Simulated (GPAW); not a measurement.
Crystal: Pb.

```xyz
1
Lattice="-1.9797 1.9797 1.9797 1.9797 -1.9797 1.9797 1.9797 1.9797 -1.9797" Properties=species:S:1:pos:R:3 pbc="T T T"
Pb    0.0000    0.0000    0.0000
```

This isn't the form of Pb at room conditions, which is fcc.

- Program: GPAW 26.7.0
- Task: relaxation of cell and atoms
- Functional: PBEsol
- Potentials or basis: PAW data sets generated in the run's folder for this functional
- Cutoff: 600 eV
- Basis: pw
- k mesh: 9 × 9 × 9
- Occupations: fermi-dirac, width 0.05 eV
- Spin: no spin polarisation

At the start: pressure -2.2 GPa; volume 31.03 Å³/atom.

Problem. How do energy, volume and symmetry change on relaxing?

Solution. Over 4 steps the energy falls by 11.9 meV/atom and the volume is 29.47 Å³/atom (-5.0 %); space group Im-3m (No. 229, to 0.05 Å).

The path:
| step | energy change (eV) | largest force (eV/Å) | pressure (GPa) | volume (Å³) |
| --- | --- | --- | --- | --- |
| 1 | 0.0000 | 0.0000 | -2.22 | 31.03 |
| 2 | -0.0069 | 0.0000 | -1.50 | 30.47 |
| 3 | -0.0119 | 0.0000 | 0.15 | 29.38 |
| 4 | -0.0119 | 0.0000 | -0.01 | 29.47 |

Final structure:
```
CELL_PARAMETERS angstrom
-1.94592 1.94592 1.94592
1.94592 -1.94592 1.94592
1.94592 1.94592 -1.94592
ATOMIC_POSITIONS crystal
Pb 0.00000 0.00000 0.00000
```

Caveat: the real-space grid changes only in steps as the cell moves.

The PBEsol cell relaxation behind this took 19 s of wall time on one thread of Intel Xeon 6975P-C (Granite Rapids). The host was shared with other jobs, which can slow a run.
